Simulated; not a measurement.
An input and the part of its output that reports the observables at the nuclei.

The cell is a computed structure from the Materials Project (it need not be an observed phase), taken as it stands.

```yaml
crystal:
  lattice:
    - [0.0, 5.1726618802, 5.1726618802]
    - [5.1726618802, 0.0, 5.1726618802]
    - [5.1726618802, 5.1726618802, 0.0]
  atoms:
    - { symbol: Fe, position: [0.125, 0.125, 0.625], spin: 5.0 }
    - { symbol: Fe, position: [0.125, 0.625, 0.125], spin: 5.0 }
    - { symbol: Fe, position: [0.125, 0.125, 0.125], spin: 5.0 }
    - { symbol: Fe, position: [0.625, 0.125, 0.125], spin: 5.0 }
    - { symbol: F, position: [0.18643942, 0.81356058, 0.81356058] }
    - { symbol: F, position: [0.18643942, 0.18643942, 0.81356058] }
    - { symbol: F, position: [0.81356058, 0.18643942, 0.81356058] }
    - { symbol: F, position: [0.06356058, 0.43643942, 0.06356058] }
    - { symbol: F, position: [0.43643942, 0.43643942, 0.06356058] }
    - { symbol: F, position: [0.43643942, 0.06356058, 0.06356058] }
    - { symbol: F, position: [0.18643942, 0.81356058, 0.18643942] }
    - { symbol: F, position: [0.06356058, 0.43643942, 0.43643942] }
    - { symbol: F, position: [0.43643942, 0.06356058, 0.43643942] }
    - { symbol: F, position: [0.81356058, 0.18643942, 0.18643942] }
    - { symbol: F, position: [0.06356058, 0.06356058, 0.43643942] }
    - { symbol: F, position: [0.81356058, 0.81356058, 0.18643942] }
magnetization:
  spin_polarized: true
kpoints:
  mp_grid: { grid: [4, 4, 4] }
scf:
  occupations: { method: fermi_dirac, width: 0.02 }
hamiltonian:
  xc: pbe
  pseudopotentials: { kind: paw }
output:
  forces: true
  stress: true
  populations: true
  efg: { quadrupole_moments_barn: { Fe: 0.16 }, contact_densities: true }
  write_density: true
  write_potential: true
  elf: true
  volumetric_format: npy
```

The quadrupole moment typed for Fe is that of the 14.4 keV Mössbauer state of ⁵⁷Fe; the ground state has I = 1/2 and no quadrupole moment.

```sh
dft run input.yaml --threads 1 --pin off --max-ram 3072MiB --backend cpu --events-out ev --progress --plain --runs-dir out
```

Of the output, the block on the nuclei alone is shown; the set-up, the SCF iterations, energies, forces and stress are cut. One atom of each set with nearly equal values is shown.

```
--- PAW observables at the nuclei: V_zz in 10²¹ V/m², potentials from the cell's mean, atoms counted from 1 ---
  atom   1  Fe V_zz =    -1.132954   η = 0.0000   by run symmetry: allowed   C_q = -4.3832 MHz
            electrostatic potential = -3193.607834 V   contact ρ = 100565.092193 e/Å³   contact ρ_s (e/Å³): all electrons -4.150541, valence +6.388310
  atom   5  F  V_zz =    +9.462832   η = 0.2542   by run symmetry: allowed
            electrostatic potential = -732.313581 V   contact ρ = 3127.582872 e/Å³   contact ρ_s (e/Å³): all electrons +1.253962, valence +1.690065
```

Hardware: 1 thread of Intel Xeon Processor @ 2.70GHz (x86_64; 62 cores open to the job, memory cap 3.0 GiB, no GPU), a shared host with a load of 0.6 a core. Wall time 76 s, CPU time 74 s, peak memory 0.85 GiB.

The largest force is 0.3 eV/Å, so the atoms aren't at the calculated equilibrium and relaxing them would move these values. Runs of this kind can end above the lowest electronic state. With these PAW files V_zz is typically within 2 to 3 % of all-electron values, but misses above 10 % occur on Fe. With a gap of 0.3 eV on this mesh, the gradients can still move by some per cent as the k-mesh gets denser. Measured FeF3 orders antiferromagnetically, but in this run all moments are parallel, as the start or the cell imposes: fields and spin densities carried over to other atoms belong to this order alone, and gaps, moments and gradients can differ too.
